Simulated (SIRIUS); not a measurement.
# GeS (Cmcm) in SIRIUS: notebook

One crystal, GeS, is run at these levels: PBEsol; tasks: equation of state.

Program: SIRIUS 7.12.0. These are calculated values, not measurements. Logs are shortened: lines on timing, memory, paths and dates and some standing lists are left out, and cuts for length are marked. The log counts tension as positive stress, the text compression.

## 1. The crystal as given

The structure is orthorhombic, space group Cmcm (No. 63). Conventional cell: a = 3.868 Å, b = 11.058 Å, c = 3.862 Å, α = 90.00°, β = 90.00°, γ = 90.00°. Around Ge (site symmetry m2m) lie 1 S at 2.35 Å. S (site symmetry m2m) is surrounded by 1 Ge at 2.35 Å.

Measurements of this composition are mostly on another form, of space group No. 62.

## 2. Equation of state, PBEsol, 19.41 Å³/atom (volume scaled by 0.94)

sirius.json

```json
{
  "control": {
    "processing_unit": "cpu",
    "std_evp_solver_name": "lapack",
    "gen_evp_solver_name": "lapack",
    "verbosity": 2,
    "print_forces": false,
    "ortho_rf": true,
    "use_second_variation": true,
    "rmt_max": 3.0,
    "num_bands_to_print": 24,
    "save_wf": true
  },
  "parameters": {
    "electronic_structure_method": "full_potential_lapwlo",
    "xc_functionals": ["XC_GGA_X_PBE_SOL", "XC_GGA_C_PBE_SOL"],
    "core_relativity": "dirac",
    "valence_relativity": "iora",
    "num_fv_states": 45,
    "smearing": "fermi_dirac",
    "smearing_width": 0.0018374661,
    "pw_cutoff": 20,
    "gk_cutoff": 3.85,
    "lmax_apw": 10,
    "lmax_rho": 8,
    "lmax_pot": 8,
    "num_mag_dims": 0,
    "auto_rmt": 0,
    "ngridk": [7, 7, 7],
    "shiftk": [0, 0, 0],
    "num_dft_iter": 80,
    "energy_tol": 1e-07,
    "density_tol": 1e-05,
    "use_symmetry": true
  },
  "settings": {"tol_ne": 1e-10},
  "iterative_solver": {"type": "exact"},
  "mixer": {"type": "anderson", "beta": 0.5, "max_history": 8},
  "unit_cell": {
    "lattice_vectors": [[3.5803432589, -10.2350013417, 0.0], [3.5803432589, 10.2350013417, 0.0], [0.0, 0.0, 7.1486777451]],
    "atom_types": ["Ge", "S"],
    "atom_files": {"Ge": "Ge.json", "S": "S.json"},
    "atoms": {
      "Ge": [[0.13830015, 0.86169985, 0.25], [0.86169985, 0.13830015, 0.75]],
      "S": [[0.35090328, 0.64909672, 0.25], [0.64909672, 0.35090328, 0.75]]
    }
  }
}
```

Ge.json

```json
{
  "name": "germanium",
  "symbol": "Ge",
  "number": 32,
  "mass": 72.64,
  "rmin": 1e-06,
  "rmt": 2.18,
  "nrmt": 800,
  "rinf": 16.93,
  "core": "1s2s2p",
  "valence": [
    {"basis": [{"enu": 0.02, "dme": 0, "n": 0, "auto": 0}, {"enu": 0.02, "dme": 1, "n": 0, "auto": 0}]},
    {"l": 0, "n": 1, "basis": [{"enu": 0.0253, "dme": 0, "n": 0, "auto": 0}]},
    {"l": 1, "n": 2, "basis": [{"enu": 0.12, "dme": 0, "n": 0, "auto": 0}]},
    {"l": 2, "n": 3, "basis": [{"enu": 0.12, "dme": 0, "n": 0, "auto": 0}]},
    {"l": 3, "n": 4, "basis": [{"enu": 0.12, "dme": 0, "n": 0, "auto": 0}]}
  ],
  "lo": [
    {
      "l": 0,
      "basis": [{"enu": 0.0253, "dme": 0, "n": 0, "auto": 0}, {"enu": 0.0253, "dme": 1, "n": 0, "auto": 0}]
    },
    {
      "l": 0,
      "basis": [{"enu": 0.0253, "dme": 1, "n": 0, "auto": 0}, {"enu": 0.0253, "dme": 2, "n": 0, "auto": 0}]
    },
    {
      "l": 0,
      "basis": [{"enu": -5.8805, "dme": 0, "n": 3, "auto": 1}, {"enu": -5.8805, "dme": 1, "n": 3, "auto": 1}]
    },
    {
      "l": 0,
      "basis": [{"enu": 0.0253, "dme": 0, "n": 0, "auto": 0}, {"enu": 2.5503, "dme": 0, "n": 0, "auto": 0}]
    },
    {"l": 1, "basis": [{"enu": 0.12, "dme": 0, "n": 0, "auto": 0}, {"enu": 0.12, "dme": 1, "n": 0, "auto": 0}]},
    {
      "l": 1,
      "basis": [{"enu": -3.9666, "dme": 0, "n": 3, "auto": 1}, {"enu": -3.9666, "dme": 1, "n": 3, "auto": 1}]
    },
    {
      "l": 1,
      "basis": [{"enu": -3.9666, "dme": 1, "n": 3, "auto": 1}, {"enu": 0.12, "dme": 0, "n": 0, "auto": 0}]
    },
    {"l": 1, "basis": [{"enu": 0.12, "dme": 0, "n": 0, "auto": 0}, {"enu": 3.9917, "dme": 0, "n": 0, "auto": 0}]},
    {"l": 2, "basis": [{"enu": 0.12, "dme": 0, "n": 0, "auto": 0}, {"enu": 0.12, "dme": 1, "n": 0, "auto": 0}]},
    {
      "l": 2,
      "basis": [{"enu": -0.8192, "dme": 0, "n": 3, "auto": 1}, {"enu": -0.8192, "dme": 1, "n": 3, "auto": 1}]
    },
    {
      "l": 2,
      "basis": [{"enu": -0.8192, "dme": 1, "n": 3, "auto": 1}, {"enu": 0.12, "dme": 0, "n": 0, "auto": 0}]
    },
    {"l": 2, "basis": [{"enu": 0.12, "dme": 0, "n": 0, "auto": 0}, {"enu": 4.4967, "dme": 0, "n": 0, "auto": 0}]},
    {"l": 3, "basis": [{"enu": 0.12, "dme": 0, "n": 0, "auto": 0}, {"enu": 0.12, "dme": 1, "n": 0, "auto": 0}]},
    {"l": 3, "basis": [{"enu": 0.12, "dme": 0, "n": 0, "auto": 0}, {"enu": 3.7813, "dme": 0, "n": 0, "auto": 0}]}
  ],
  "free_atom": [... radial grid and density of the free atom, the start of the SCF ...]
}
```

S.json

```json
{
  "name": "sulphur",
  "symbol": "S",
  "number": 16,
  "mass": 32.065,
  "rmin": 1e-06,
  "rmt": 2.09,
  "nrmt": 800,
  "rinf": 13.52,
  "core": "1s",
  "valence": [
    {"basis": [{"enu": 0.02, "dme": 0, "n": 0, "auto": 0}, {"enu": 0.02, "dme": 1, "n": 0, "auto": 0}]},
    {"l": 0, "n": 1, "basis": [{"enu": -0.0166, "dme": 0, "n": 0, "auto": 0}]},
    {"l": 1, "n": 2, "basis": [{"enu": 0.12, "dme": 0, "n": 0, "auto": 0}]},
    {"l": 2, "n": 3, "basis": [{"enu": 0.12, "dme": 0, "n": 0, "auto": 0}]},
    {"l": 3, "n": 4, "basis": [{"enu": 0.12, "dme": 0, "n": 0, "auto": 0}]}
  ],
  "lo": [
    {
      "l": 0,
      "basis": [{"enu": -0.0166, "dme": 0, "n": 0, "auto": 0}, {"enu": -0.0166, "dme": 1, "n": 0, "auto": 0}]
    },
    {
      "l": 0,
      "basis": [{"enu": -0.0166, "dme": 1, "n": 0, "auto": 0}, {"enu": -0.0166, "dme": 2, "n": 0, "auto": 0}]
    },
    {
      "l": 0,
      "basis": [{"enu": -7.3563, "dme": 0, "n": 2, "auto": 1}, {"enu": -7.3563, "dme": 1, "n": 2, "auto": 1}]
    },
    {
      "l": 0,
      "basis": [{"enu": -0.0166, "dme": 0, "n": 0, "auto": 0}, {"enu": 2.7306, "dme": 0, "n": 0, "auto": 0}]
    },
    {"l": 1, "basis": [{"enu": 0.12, "dme": 0, "n": 0, "auto": 0}, {"enu": 0.12, "dme": 1, "n": 0, "auto": 0}]},
    {
      "l": 1,
      "basis": [{"enu": -5.3682, "dme": 0, "n": 2, "auto": 1}, {"enu": -5.3682, "dme": 1, "n": 2, "auto": 1}]
    },
    {
      "l": 1,
      "basis": [{"enu": -5.3682, "dme": 1, "n": 2, "auto": 1}, {"enu": 0.12, "dme": 0, "n": 0, "auto": 0}]
    },
    {"l": 1, "basis": [{"enu": 0.12, "dme": 0, "n": 0, "auto": 0}, {"enu": 4.3324, "dme": 0, "n": 0, "auto": 0}]},
    {"l": 2, "basis": [{"enu": 0.12, "dme": 0, "n": 0, "auto": 0}, {"enu": 0.12, "dme": 1, "n": 0, "auto": 0}]},
    {"l": 2, "basis": [{"enu": 0.12, "dme": 1, "n": 0, "auto": 0}, {"enu": 0.12, "dme": 2, "n": 0, "auto": 0}]},
    {"l": 2, "basis": [{"enu": 0.12, "dme": 0, "n": 0, "auto": 0}, {"enu": 3.6913, "dme": 0, "n": 0, "auto": 0}]},
    {"l": 3, "basis": [{"enu": 0.12, "dme": 0, "n": 0, "auto": 0}, {"enu": 0.12, "dme": 1, "n": 0, "auto": 0}]}
  ],
  "free_atom": [... radial grid and density of the free atom, the start of the SCF ...]
}
```

sirius_start.json

```json
{
  "control": {
    "processing_unit": "cpu",
    "std_evp_solver_name": "lapack",
    "gen_evp_solver_name": "lapack",
    "verbosity": 1,
    "print_forces": false,
    "ortho_rf": true,
    "use_second_variation": true,
    "rmt_max": 3.0,
    "num_bands_to_print": 24,
    "save_wf": false
  },
  "parameters": {
    "electronic_structure_method": "full_potential_lapwlo",
    "xc_functionals": ["XC_LDA_X", "XC_LDA_C_PW"],
    "core_relativity": "dirac",
    "valence_relativity": "iora",
    "num_fv_states": 45,
    "smearing": "fermi_dirac",
    "smearing_width": 0.0055123983,
    "pw_cutoff": 20,
    "gk_cutoff": 3.08,
    "lmax_apw": 10,
    "lmax_rho": 8,
    "lmax_pot": 8,
    "num_mag_dims": 0,
    "auto_rmt": 0,
    "ngridk": [3, 3, 3],
    "shiftk": [0, 0, 0],
    "num_dft_iter": 30,
    "energy_tol": 0.01,
    "density_tol": 0.05,
    "use_symmetry": true
  },
  "settings": {"tol_ne": 1e-10},
  "iterative_solver": {"type": "exact"},
  "mixer": {"type": "anderson", "beta": 0.5, "max_history": 8},
  "unit_cell": {
    "lattice_vectors": [[3.5803432589, -10.2350013417, 0.0], [3.5803432589, 10.2350013417, 0.0], [0.0, 0.0, 7.1486777451]],
    "atom_types": ["Ge", "S"],
    "atom_files": {"Ge": "Ge.json", "S": "S.json"},
    "atoms": {
      "Ge": [[0.13830015, 0.86169985, 0.25], [0.86169985, 0.13830015, 0.75]],
      "S": [[0.35090328, 0.64909672, 0.25], [0.64909672, 0.35090328, 0.75]]
    }
  }
}
```

Potentials or basis: all-electron FP-LAPW, apw+lo standard.

Launch:

```sh
> OMP_NUM_THREADS=2 sirius.scf --input=sirius_start.json --output=start.json
> OMP_NUM_THREADS=2 sirius.scf --input=sirius.json --output=output.json --task=1
```

Log:

```text
[info] SIRIUS version : 7.12.0
[info] number of MPI ranks           : 1
[info] MPI grid                      : 1 1
[info] maximum number of OMP threads : 2
[fft] FFT context for density and potential
[fft] =====================================
[fft]   plane wave cutoff                     : 20
[fft]   grid size                             : 72 72 48   total : 248832
[fft]   grid limits                           : -35 36   -35 36   -23 24
[fft]   number of G-vectors within the cutoff : 70723
[fft]   number of G-shells                    : 9541
[fft] FFT context for coarse grid
[fft] =====================================
[fft]   plane wave cutoff                     : 7.7
[fft]   grid size                             : 30 30 20   total : 18000
[fft]   grid limits                           : -14 15   -14 15   -9 10
[fft]   number of G-vectors within the cutoff : 4033
[fft]   number of G-shells                    : 613
[unit cell] lattice vectors
[unit cell]   a1 :       3.5803432589    -10.2350013417      0.0000000000
[unit cell]   a2 :       3.5803432589     10.2350013417      0.0000000000
[unit cell]   a3 :       0.0000000000      0.0000000000      7.1486777451
[unit cell] reciprocal lattice vectors
[unit cell]   b1 :       0.8774557148     -0.3069459933      0.0000000000
[unit cell]   b2 :       0.8774557148      0.3069459933     -0.0000000000
[unit cell]   b3 :      -0.0000000000      0.0000000000      0.8789297170
[unit cell] unit cell volume :       523.92399066 [a.u.^3]
[unit cell] 1/sqrt(omega)    :         0.04368837
[unit cell] MT volume        :       163.27536442 (31.16%)
[... 404 lines left out ...]
[diagonalize] ik:    4   -7.334786   -7.334786   -5.790583   -5.790583   -5.315964   -5.315964   -5.315958   -5.315958   -5.315893   -5.315893   -3.855190   -3.855188   -3.855153   -3.855153   -3.852225   -3.852222   -0.693031   -0.692944   -0.692909   -0.692799   -0.691492   -0.691105   -0.690973   -0.690857
[diagonalize] ...
[diagonalize] ik:   59   -7.334786   -7.334786   -5.790583   -5.790583   -5.315963   -5.315963   -5.315958   -5.315958   -5.315893   -5.315893   -3.855189   -3.855188   -3.855154   -3.855154   -3.852223   -3.852223   -0.693311   -0.693283   -0.692605   -0.692572   -0.691266   -0.691223   -0.690958   -0.690857
[diagonalize] ik:   60   -7.334786   -7.334786   -5.790583   -5.790583   -5.315963   -5.315963   -5.315958   -5.315958   -5.315893   -5.315893   -3.855189   -3.855188   -3.855154   -3.855154   -3.852223   -3.852222   -0.693158   -0.693112   -0.692734   -0.692691   -0.691335   -0.691226   -0.690862   -0.690773
[diagonalize] ik:   61   -7.334786   -7.334786   -5.790583   -5.790583   -5.315963   -5.315963   -5.315958   -5.315958   -5.315893   -5.315893   -3.855188   -3.855187   -3.855154   -3.855153   -3.852223   -3.852222   -0.693090   -0.693033   -0.692787   -0.692746   -0.691346   -0.691224   -0.690761   -0.690742
[diagonalize] ik:   62   -7.334786   -7.334786   -5.790583   -5.790583   -5.315963   -5.315963   -5.315958   -5.315958   -5.315893   -5.315893   -3.855188   -3.855188   -3.855154   -3.855154   -3.852223   -3.852223   -0.693150   -0.693108   -0.692737   -0.692687   -0.691357   -0.691241   -0.690850   -0.690756
[diagonalize] ik:   63   -7.334786   -7.334786   -5.790583   -5.790583   -5.315963   -5.315963   -5.315958   -5.315958   -5.315893   -5.315893   -3.855188   -3.855187   -3.855154   -3.855154   -3.852223   -3.852222   -0.693082   -0.693032   -0.692794   -0.692737   -0.691389   -0.691250   -0.690752   -0.690718
[generate_core_charge_density] atom class : 0
[generate_core_charge_density]   n,l,k : 1 0 1  energy :        -402.00603928
[generate_core_charge_density]   n,l,k : 2 0 1  energy :         -49.96998576
[generate_core_charge_density]   n,l,k : 2 1 1  energy :         -44.41972146
[generate_core_charge_density]   n,l,k : 2 1 2  energy :         -43.24959239
[generate_core_charge_density] atom class : 1
[generate_core_charge_density]   n,l,k : 1 0 1  energy :         -87.83458348
[find] Total energy                   :   -4992.28882413 (Ha),   -9984.57764825 (Ry)
[find] iteration : 1, RMS (target) : 1.0389e-01 (1.0000e-05) , energy difference (target) : 2.1666e-05 (1.0000e-07)
[find] Total energy                   :   -4992.28876181 (Ha),   -9984.57752361 (Ry)
[find] iteration : 2, RMS (target) : 6.4911e-03 (1.0000e-05) , energy difference (target) : 6.2321e-05 (1.0000e-07)
[find] Total energy                   :   -4992.28884055 (Ha),   -9984.57768109 (Ry)
[... 20 lines left out ...]
[find] valence_eval_sum               :    -176.44727291
[find] core_eval_sum                  :   -2682.80867243
[find] kinetic energy                 :    5081.48054480
[find] enuc                           :   -6032.23787830
[find] <rho|V^{XC}>                   :    -270.36668552
[find] <rho|E^{XC}>                   :    -206.34663382
[find] <mag|B^{XC}>                   :       0.00000000
[find] <rho|V^{H}>                    :   -7670.36980461
[find] smearing (-TS)                 :      -0.00000329
[find] SCF correction                 :       0.00002388
[find] Total energy                   :   -4992.28884575 (Ha),   -9984.57769150 (Ry)
[find] Free energy (E-TS)             :   -4992.28884904 (Ha),   -9984.57769807 (Ry)
[find] band gap (eV)                  :       0.49492577
[find] Efermi                         :       0.22052418
[find] iteration : 7, RMS (target) : 2.5667e-06 (1.0000e-05) , energy difference (target) : 4.0849e-08 (1.0000e-07)
[find] converged after 8 SCF iterations!
[find] Charges and magnetic moments
[find] --------------------------------------------------------------------------------
[find] atom      charge    core leakage
[find] --------------------------------------------------------------------------------
[find]    0   29.865785   -1.395147e-15
[find]    1   29.865785   -1.395147e-15
[find]    2   14.180756    0.000000e+00
[find]    3   14.180756    0.000000e+00
[find] total core leakage    : -2.79029480e-15
[find] interstitial charge   : 7.906917
[find] total charge          : 95.999999
[find] Energy
[find] --------------------------------------------------------------------------------
[find] valence_eval_sum               :    -176.44727291
[find] core_eval_sum                  :   -2682.80867243
[find] kinetic energy                 :    5081.48054480
[find] enuc                           :   -6032.23787830
[find] <rho|V^{XC}>                   :    -270.36668552
[find] <rho|E^{XC}>                   :    -206.34663382
[find] <mag|B^{XC}>                   :       0.00000000
[find] <rho|V^{H}>                    :   -7670.36980461
[find] smearing (-TS)                 :      -0.00000329
[find] SCF correction                 :       0.00002388
[find] Total energy                   :   -4992.28884575 (Ha),   -9984.57769150 (Ry)
[find] Free energy (E-TS)             :   -4992.28884904 (Ha),   -9984.57769807 (Ry)
[find] band gap (eV)                  :       0.49492577
[find] Efermi                         :       0.22052418
```

Run time: 4.2 min. Hardware: 2 threads of Arm Neoverse V1, shared host; peak memory 1 GiB.

What came out:

```
Free energy                                       : -135847.1001 eV
Band gap on the k mesh                            : 0.49 eV, indirect (least direct gap 1.19 eV)
All electrons inside the program's atomic spheres : Ge 29.87; S 14.18 (radii Ge 2.18, S 2.09 bohr)
```

Caveat: an odd mesh through Γ misses points on the zone boundary, where band edges often lie.

(Continued in part 2 of 4.)
